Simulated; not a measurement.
Set up this calculation, as the native input.

| Item | Value |
| --- | --- |
| Task | relaxation of cell and atoms |
| Functional | RPBE |
| Potentials or basis | built-in PAW |
| Cutoff | 420 eV (not typed: the program's choice for these potentials) |
| k mesh | 10 × 10 × 10 |
| Occupations | fermi-dirac, width 0.05 eV |
| Spin | no spin polarisation |

Crystal: CaC2.

```
Ca C
1.0
    -1.93430    1.93430    3.20211
     1.93430   -1.93430    3.20211
     1.93430    1.93430   -3.20211
Ca C
1 2
Direct
  0.00000 0.00000 0.00000
  0.40211 0.40211 0.00000
  0.59789 0.59789 0.00000
```

The cell comes from a database or a generator and needn't be the stable form of this composition.

The input as run:

input.yaml

```yaml
crystal:
  lattice:
    - [-1.9342985994, 1.9342985994, 3.2021112425]
    - [1.9342985994, -1.9342985994, 3.2021112425]
    - [1.9342985994, 1.9342985994, -3.2021112425]
  atoms:
    - { symbol: Ca, position: [0.0, 0.0, 0.0] }
    - { symbol: C, position: [0.40210728, 0.40210728, 0.0] }
    - { symbol: C, position: [0.59789272, 0.59789272, 0.0] }
hamiltonian:
  xc: rpbe
  pseudopotentials: { kind: paw }
kpoints:
  mp_grid: { grid: [10, 10, 10] }
scf:
  occupations: { method: fermi_dirac, width: 0.05 }
output:
  forces: true
  stress: true
  eigenvalues: true
  write_density: true
  write_potential: true
  elf: true
  volumetric_format: npy
relax:
  f_tol: 0.01
  max_steps: 40
  cell: { stress_tol: 0.05 }
```

Potentials or basis: built-in PAW.

Command:

```sh
$ dft run input.yaml --threads 2 --pin off --max-ram 5632MiB --backend cpu --events-out ev --progress --plain --runs-dir out
```

It gave:

```
Relaxed volume                         : 16.88 Å³/atom
Relaxed cell                           : a = 4.271 Å, b = 4.271 Å, c = 4.271 Å, α = 124.71°, β = 124.71°, γ = 82.01°
Space group after relaxing (to 0.05 Å) : I4/mmm (No. 139)
Energy gained by relaxing              : 9.1 meV/atom
Ionic steps                            : 8
Pressure after relaxing                : 0.0 GPa
Band gap on the k mesh                 : 1.62 eV, indirect (least direct gap 2.57 eV)
```

Caveat: the plane-wave basis is chosen anew once the cell has moved, so the energies of steps on either side of that aren't comparable; the PAW data sets come from PBE, with cores solved anew for the run's functional, which leaves a small shift of forces and pressure.

It took 16 s on 2 threads of Intel(R) Xeon(R) Platinum 8259CL CPU @ 2.50GHz (Skylake/Cascade Lake) (shared host), peak memory 0.44 GiB.
